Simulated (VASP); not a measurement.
Write the native input for VASP 6.6.1 that does the following.

```yaml
Task: single point
Functional: PBE
Potentials_or_basis: VASP PAW PBE potentials, release 64 (As_GW, Ga_d_GW)
Cutoff: 450 eV
k_mesh: 7 × 7 × 7
Occupations: gaussian, width 0.02 eV
Spin: no spin polarisation
Further_INCAR_settings: ALGO = Fast; EDIFF = 1e-06
```

The structure of GaAs lies in POSCAR:

```
GaAs
1.0
   -2.4780500000      2.6317040000      1.4848330000
    2.4780500000     -2.6317040000      1.4848330000
    2.4780500000      2.6317040000     -1.4848330000
As Ga
1 1
Direct
    0.9524160000      0.9524160000      0.0000000000
    0.6020630000      0.1020630000      0.5000000000
```

Measurements of this composition are mostly on another form, of space group No. 216.

The input as run:

INCAR

```
SYSTEM = GaAs
PREC = Accurate
ENCUT = 450
EDIFF = 1E-6
ISMEAR = 0
SIGMA = 0.02
LREAL = .False.
LASPH = .True.
NELM = 80
ALGO = Fast
ISIF = 2
LWAVE = .False.
LCHARG = .True.
GGA = PE
LELF = .True.
LVHAR = .True.
```

KPOINTS

```
regular mesh
0
Gamma
  7 7 7
  0 0 0
```

Potentials or basis: VASP PAW PBE potentials, release 64 (As_GW, Ga_d_GW).

Launch:

```console
$ cat potpaw_PBE.64/As_GW/POTCAR potpaw_PBE.64/Ga_d_GW/POTCAR > POTCAR
$ mpirun -np 1 vasp_std > vasp.out
```

Results of the run:

```json
{
 "Band gap on the k mesh": "none (metal or under the smearing width)"
}
```

Wall time 34 s on 1 thread of AMD EPYC 7R13 Processor (Zen 3), on a shared host, peak memory 0.14 GiB.
